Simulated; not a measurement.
HgAs2O6 (from a published structure) at its r2SCAN+rVV10 geometry, run in a plane-wave code at 4 levels of theory. Non-magnetic calculation; the starting structure is a published one, and the numbers are computed.

The PBE+SOC input:
```yaml
crystal:
  lattice:
    - [4.8612128252, 0.0, 0.0]
    - [-2.4306064126, 4.2099337998, 0.0]
    - [0.0, 0.0, 4.996794836]
  atoms:
    - { symbol: Hg, position: [0.0, 0.0, 0.0] }
    - { symbol: As, position: [0.3333333333, 0.6666666667, 0.5] }
    - { symbol: As, position: [0.6666666667, 0.3333333333, 0.5] }
    - { symbol: O, position: [0.3790567377, 0.0, 0.2950692885] }
    - { symbol: O, position: [0.0, 0.3790567377, 0.2950692885] }
    - { symbol: O, position: [0.6209432623, 0.6209432623, 0.2950692885] }
    - { symbol: O, position: [0.0, 0.6209432623, 0.7049307115] }
    - { symbol: O, position: [0.6209432623, 0.0, 0.7049307115] }
    - { symbol: O, position: [0.3790567377, 0.3790567377, 0.7049307115] }
kpoints:
  mp_grid: { grid: [6, 6, 6] }
  band_path:
    path:
      - [0.0, 0.0, 0.0]
      - [0.5, 0.0, 0.0]
      - [0.3333333333, 0.3333333333, 0.0]
      - [0.0, 0.0, 0.5]
      - [0.5, 0.0, 0.5]
      - [0.3333333333, 0.3333333333, 0.5]
      - [0.322917, 0.322917, 0.148438]
    npoints: 1
hamiltonian:
  xc: pbe
scf:
  occupations: { method: fermi_dirac, width: 0.02 }
  n_extra_bands: 12
magnetization:
  noncollinear: true
  spin_orbit: true
output:
  forces: true
  stress: true
  eigenvalues: true
```

Main results, then, where recorded, the levels near the gap in eV from the Fermi energy (columns number the bands from 0), one row a point of the path (Γ, M, K, A, L, H, (0.323, 0.323, 0.148)):
```
Crystal: 9 atoms, lattice volume = 102.261 Å³
Symmetry: 12 space group operations + 12 with time reversal
Magnetic group: BNS 162.74 (UNI 1304)
```
```
Basis set: ecut = 420 eV, 2015 PW (Γ)
Bands: 98, of which v1, the nominal top of the filled ones, is band 86 counted from 1 (85 counted from 0)
k-points: 34 of 216
Free energy (F): -26965.003990 eV
Fermi energy:    9.848703 eV
--- Forces (eV/Å), atoms counted from 1 ---
  atom   1  Hg      0.00000      0.00000      0.00000
  atom   2  As      0.00000      0.00000      0.00000
  atom   3  As      0.00000      0.00000      0.00000
  atom   4  O     -0.18815      0.00000    -0.43262
  atom   5  O       0.09408    -0.16294    -0.43262
  atom   6  O       0.09408      0.16294    -0.43262
  atom   7  O     -0.09408      0.16294      0.43262
  atom   8  O       0.18815      0.00000      0.43262
  atom   9  O     -0.09408    -0.16294      0.43262
--- Stress (GPa, compression-positive) ---
        9.811533       0.000000       0.000000
        0.000000       9.811533       0.000000
        0.000000       0.000000       9.005515
  P = ⅓ Tr σ = 9.5429 GPa (95.429 kbar)
```
```tsv
band_76	band_77	band_78	band_79	band_80	band_81	band_82	band_83	band_84	band_85	band_86	band_87	band_88	band_89	band_90	band_91
-1.765	-1.765	-1.746	-1.746	-1.592	-1.592	-1.293	-1.293	-1.205	-1.205	0.475	0.475	4.342	4.342	5.307	5.307
-1.733	-1.733	-1.428	-1.428	-1.422	-1.422	-1.262	-1.262	-0.547	-0.547	3.578	3.578	4.157	4.157	4.623	4.623
-1.537	-1.537	-1.508	-1.508	-1.471	-1.471	-0.715	-0.715	-0.681	-0.681	3.686	3.686	4.448	4.448	4.463	4.463
-1.854	-1.854	-1.430	-1.430	-1.410	-1.410	-0.550	-0.550	-0.526	-0.526	3.101	3.101	3.386	3.386	4.864	4.864
-1.641	-1.641	-1.517	-1.517	-1.515	-1.515	-1.256	-1.256	-0.978	-0.978	3.277	3.277	4.170	4.170	4.404	4.404
-1.557	-1.557	-1.549	-1.549	-1.382	-1.382	-1.305	-1.305	-1.152	-1.152	3.120	3.120	4.196	4.196	4.241	4.241
-1.674	-1.674	-1.625	-1.625	-1.368	-1.368	-0.522	-0.522	-0.512	-0.512	4.025	4.025	4.261	4.261	4.318	4.318
```

PBE+SOC gives an indirect gap of 0.99 eV, from k = (0.323, 0.323, 0.148) to Γ; the least direct gap is 1.68 eV at Γ.

r2SCAN. Against the first input these blocks differ (the band path and keys that only write files left aside):
```yaml
hamiltonian:
  xc: r2scan
scf:
  occupations: { method: fixed }
  n_extra_bands: 6
```
(magnetization left out)

```
Basis set: ecut = 500 eV, 2593 PW (Γ)
Bands: 49, of which v1, the nominal top of the filled ones, is band 43 counted from 1 (42 counted from 0)
k-points: 34 of 216
Free energy (F): -26963.109286 eV
Fermi energy:    8.853337 eV
--- Forces (eV/Å), atoms counted from 1 ---
  atom   1  Hg      0.00000      0.00000      0.00000
  atom   2  As      0.00000      0.00000      0.00000
  atom   3  As      0.00000      0.00000      0.00000
  atom   4  O       0.02101      0.00000      0.03767
  atom   5  O     -0.01050      0.01819      0.03767
  atom   6  O     -0.01050    -0.01819      0.03767
  atom   7  O       0.01050    -0.01819    -0.03767
  atom   8  O     -0.02101      0.00000    -0.03767
  atom   9  O       0.01050      0.01819    -0.03767
--- Stress (GPa, compression-positive) ---
        1.432439       0.000000       0.000000
        0.000000       1.432439       0.000000
        0.000000       0.000000       1.436734
  P = ⅓ Tr σ = 1.4339 GPa (14.339 kbar)
```
```tsv
band_38	band_39	band_40	band_41	band_42	band_43	band_44	band_45
-1.228	-1.228	-1.074	-0.767	-0.767	1.549	5.515	6.518
-1.224	-0.962	-0.909	-0.754	-0.029	4.658	5.362	5.818
-1.029	-0.984	-0.984	-0.174	-0.174	4.778	5.658	5.658
-1.339	-0.920	-0.920	-0.027	-0.027	4.282	4.466	6.097
-1.148	-1.001	-0.986	-0.790	-0.500	4.367	5.376	5.599
-1.040	-1.040	-0.850	-0.850	-0.697	4.218	5.418	5.418
-1.159	-1.135	-0.862	0.001	0.009	5.119	5.471	5.510
```

With r2SCAN the valence top lies at k = (0.323, 0.323, 0.148) and the conduction bottom at Γ, 1.54 eV higher; the smallest vertical gap, at Γ, is 2.32 eV. With the atoms held, the mean pressure is +1.43 GPa (compression positive).

HSE06. Against the first input these blocks differ (the band path and keys that only write files left aside):
```yaml
kpoints:
  mp_grid: { grid: [6, 6, 4] }
hamiltonian:
  xc: hse06
scf:
  occupations: { method: fixed }
  n_extra_bands: 6
```
(magnetization left out)

```
Basis set: ecut = 420 eV, 2015 PW (Γ)
Bands: 49, of which v1, the nominal top of the filled ones, is band 43 counted from 1 (42 counted from 0)
k-points: 24 of 144
Exchange kernel: α = 0.2500, screened, ω = 0.2079 Å⁻¹, Wigner–Seitz truncation, v(0) = 1046.3902 eV·Å³, q-mesh 6×6×4
hybrid outer 1: dexx = +4.771e-2 eV, tail = 3.91e-4 eV
hybrid outer 2: dexx = +1.640e-6 eV, tail = 8.55e-8 eV, Δε = 4.28e-3 eV, ΔF = 1.58e-2 eV/Å
hybrid outer 3: dexx = +1.776e-9 eV, tail = 1.41e-9 eV, Δε = 2.31e-4 eV, ΔF = 1.24e-4 eV/Å
Free energy (F): -26928.653540 eV
Fermi energy:    8.094669 eV
--- Forces (eV/Å), atoms counted from 1 ---
  atom   1  Hg      0.00000      0.00000      0.00000
  atom   2  As      0.00000      0.00000      0.00000
  atom   3  As      0.00000      0.00000      0.00000
  atom   4  O       0.13128      0.00000      0.32515
  atom   5  O     -0.06564      0.11369      0.32515
  atom   6  O     -0.06564    -0.11369      0.32515
  atom   7  O       0.06564    -0.11369    -0.32515
  atom   8  O     -0.13128      0.00000    -0.32515
  atom   9  O       0.06564      0.11369    -0.32515
--- Stress (GPa, compression-positive) ---
       -0.775380       0.000000       0.000000
        0.000000      -0.775380       0.000000
        0.000000       0.000000      -0.620238
  P = ⅓ Tr σ = -0.7237 GPa (-7.237 kbar)
```
```tsv
band_38	band_39	band_40	band_41	band_42	band_43	band_44	band_45
-1.257	-1.257	-1.165	-0.837	-0.837	2.686	6.830	7.905
-1.358	-1.015	-1.000	-0.839	0.000	5.928	6.663	7.140
-1.140	-1.096	-1.096	-0.141	-0.141	6.066	6.974	6.974
-1.364	-1.038	-1.038	-0.001	-0.001	5.482	5.696	7.474
-1.296	-1.088	-1.074	-0.855	-0.564	5.615	6.645	6.910
-1.141	-1.141	-0.933	-0.933	-0.824	5.465	6.691	6.691
-1.274	-1.245	-0.984	0.035	0.045	6.432	6.763	6.804
```

With HSE06 the valence top lies at k = (0.323, 0.323, 0.148) and the conduction bottom at Γ, 2.64 eV higher; the smallest vertical gap, at Γ, is 3.52 eV. The mean pressure at these positions is -0.7 GPa, compression counted positive. (The program warns that its thresholds are loose for a hybrid's stress.)

PBE0. Against the first input these blocks differ (the band path and keys that only write files left aside):
```yaml
kpoints:
  mp_grid: { grid: [6, 6, 4] }
hamiltonian:
  xc: pbe0
scf:
  occupations: { method: fixed }
  n_extra_bands: 6
```
(magnetization left out)

```
Basis set: ecut = 420 eV, 2015 PW (Γ)
Bands: 49, of which v1, the nominal top of the filled ones, is band 43 counted from 1 (42 counted from 0)
k-points: 24 of 144
Exchange kernel: α = 0.2500, full range, Wigner–Seitz truncation, v(0) = 20491.2654 eV·Å³, q-mesh 6×6×4
hybrid outer 1: dexx = +6.281e-2 eV, tail = 4.45e-4 eV
hybrid outer 2: dexx = +3.847e-6 eV, tail = 1.37e-7 eV, Δε = 4.45e-3 eV, ΔF = 1.55e-2 eV/Å
hybrid outer 3: dexx = +2.549e-9 eV, tail = 2.44e-9 eV, Δε = 2.39e-4 eV, ΔF = 2.69e-6 eV/Å
Free energy (F): -26926.201119 eV
Fermi energy:    7.704318 eV
--- Forces (eV/Å), atoms counted from 1 ---
  atom   1  Hg      0.00000      0.00000      0.00000
  atom   2  As      0.00000      0.00000      0.00000
  atom   3  As      0.00000      0.00000      0.00000
  atom   4  O       0.13112      0.00000      0.32408
  atom   5  O     -0.06556      0.11355      0.32408
  atom   6  O     -0.06556    -0.11355      0.32408
  atom   7  O       0.06556    -0.11355    -0.32408
  atom   8  O     -0.13112      0.00000    -0.32408
  atom   9  O       0.06556      0.11355    -0.32408
--- Stress (GPa, compression-positive) ---
       -0.847676       0.000000       0.000000
        0.000000      -0.847676       0.000000
        0.000000       0.000000      -0.730416
  P = ⅓ Tr σ = -0.8086 GPa (-8.086 kbar)
```
```tsv
band_38	band_39	band_40	band_41	band_42	band_43	band_44	band_45
-1.261	-1.261	-1.174	-0.846	-0.846	3.396	7.594	8.686
-1.375	-1.025	-1.014	-0.849	0.000	6.703	7.427	7.909
-1.156	-1.111	-1.111	-0.143	-0.143	6.844	7.742	7.742
-1.369	-1.050	-1.050	-0.001	-0.001	6.227	6.467	8.248
-1.313	-1.101	-1.086	-0.864	-0.574	6.384	7.406	7.679
-1.155	-1.155	-0.943	-0.943	-0.839	6.231	7.454	7.454
-1.290	-1.260	-0.999	0.034	0.044	7.215	7.527	7.568
```

The PBE0 gap is indirect, 3.35 eV (k = (0.323, 0.323, 0.148) to Γ), below the direct gap of 4.24 eV at Γ. With the atoms held, the mean pressure is -0.8 GPa (compression positive). (The program warns that its thresholds are loose for a hybrid's stress.)

The hybrids run on coarser meshes, which limits their stresses and small splittings of levels.

Totals of different functionals, or with and without spin-orbit coupling, can't be compared.

Only the levels marked +SOC include spin-orbit coupling.

The meshes of the hybrids are coarse, so their gaps aren't converged to the digits shown.

Timing: 7 timed runs behind this (inputs of 9 atoms) took 14 s to 4.2 min of wall time each (median 43 s), on 2 threads of AMD EPYC 7R13 (Zen 3), plus one NVIDIA H100 GPU for 3 of the runs. Among them: PBE band structure, 14 s on 2 threads; r2SCAN single point, 16 s on 2 threads; r2SCAN+rVV10 relaxation, 74 s on 2 threads; PBE0 single point, 2.6 min on one NVIDIA H100 GPU, with 2 threads; HSE06 single point, 4.2 min on one NVIDIA H100 GPU, with 2 threads. Each time covers all that its run computed. The hosts were shared, so the times are rough. The program was a development build.
